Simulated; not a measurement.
## Density of states of Zr2SN2

```yaml
crystal:
  lattice:
    - [3.60500, 0.00000, 0.00000]
    - [-1.80250, 3.12202, 0.00000]
    - [0.00000, 0.00000, 6.41200]
  atoms:
    - { symbol: Zr, position: [0.66667, 0.33333, 0.27930] }
    - { symbol: Zr, position: [0.33333, 0.66667, 0.72070] }
    - { symbol: S, position: [0.00000, 0.00000, 0.00000] }
    - { symbol: N, position: [0.66667, 0.33333, 0.62870] }
    - { symbol: N, position: [0.33333, 0.66667, 0.37130] }
```

The conventional cell has a = 3.605 Å, b = 3.605 Å, c = 6.412 Å, α = 90.00°, β = 90.00°, γ = 120.00°. Zr (atom 1) has 4 N at 2.16 to 2.24 Å as nearest neighbours. Around S (atom 3) lie 6 Zr at 2.75 Å. N (atom 4) is surrounded by 4 Zr at 2.16 to 2.24 Å.

The cell comes from COD entry 4124522, which wasn't checked; take it as a given geometry.

All numbers below come from an electronic-structure code, DFT, PBE, all-electron LAPW, scalar-relativistic.

Settings: a Γ-centred 6×6×3 k mesh, Fermi–Dirac smearing of 0.01 eV, basis error target 0.5 meV/atom, no spin polarisation.

States per eV and cell, averaged over 0.4 eV, from -6.2 to 4.4 eV, with energies (bin centres) from the valence-band top; empty bins are left out. The partial columns, the largest 3 alone, are projections on Löwdin-orthogonalised atomic shells (those that the program's projection atoms carry: the occupied ones and, for some elements, an empty d or f shell; other empty shells have no column), summed over atoms of an element. Weights on diffuse s and p shells depend on that basis and aren't pure angular character.

```tsv
E (eV)	total	Zr 4d	N 2p	S 3p
-6.1	0.30	0.07	0.06	0.13
-5.7	2.37	0.55	0.50	1.08
-5.3	2.51	0.59	0.54	1.15
-4.9	3.65	0.85	0.85	1.70
-4.5	5.09	1.65	1.91	1.30
-4.1	5.58	1.90	2.29	1.24
-3.7	1.80	0.60	0.83	0.32
-3.3	4.02	0.97	2.05	0.79
-2.9	4.67	0.79	2.14	1.49
-2.5	1.62	0.35	0.82	0.36
-2.1	4.40	0.88	2.41	0.92
-1.7	3.97	0.80	2.24	0.82
-1.3	3.73	0.55	2.74	0.29
-0.9	1.10	0.15	0.72	0.18
-0.5	0.17	0.01	0.12	0.03
-0.1	0.01	0.00	0.01	0.00
1.1	0.09	0.08	0.01	0.00
1.5	0.61	0.52	0.06	0.01
1.9	4.70	3.67	0.51	0.06
2.3	4.60	3.81	0.35	0.12
2.7	5.48	4.37	0.36	0.20
3.1	4.53	3.33	0.37	0.26
3.5	4.18	2.94	0.33	0.18
3.9	2.68	1.74	0.31	0.08
4.3	3.22	1.93	0.51	0.09
```

Problem. Which of the resolved shells contributes most in the top eV of the valence band?

Solution. N 2p, with 66 % of all states there; S 3p follows with 17 %.

Cost: the run behind this (5 atoms in its input) took 41 s of wall time on 2 threads (processor not recorded). The program was a development build.
